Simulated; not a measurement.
The system is NbAs.

```
CELL_PARAMETERS angstrom
-1.72585 1.72585 5.84000
1.72585 -1.72585 5.84000
1.72585 1.72585 -5.84000
ATOMIC_POSITIONS crystal
Nb 0.50000 0.00000 0.50000
Nb 0.75000 0.75000 0.00000
As 0.91600 0.41600 0.50000
As 0.16600 0.16600 0.00000
```

Base run:

- Program: an electronic-structure code
- Functional: PBEsol
- Potentials or basis: all-electron LAPW, scalar-relativistic
- Cutoff: 247 eV (chosen from the basis error)
- Basis error allowed: 0.002 eV/atom
- k mesh: 11 × 11 × 11
- Occupations: fermi-dirac, width 0.05 eV
- Spin: no spin polarisation

Its results: pressure -2.3 GPa; largest force 0.288 eV/Å.

Task: After a change of settings the same cell gave: pressure -5.5 GPa; largest force 0.275 eV/Å. Which change was it?
A. functional from PBEsol to LDA
B. functional from PBEsol to PBE
C. functional from PBEsol to r2SCAN

Result: A.

LDA binds more tightly than PBEsol, so the same cell stands under less pressure.

Timing: 4 timed runs behind this (inputs of 4 atoms) took 2.8 to 3.1 min of wall time each, on 2 threads of Arm Neoverse V1. The hosts were shared with other jobs. The program was a development build.
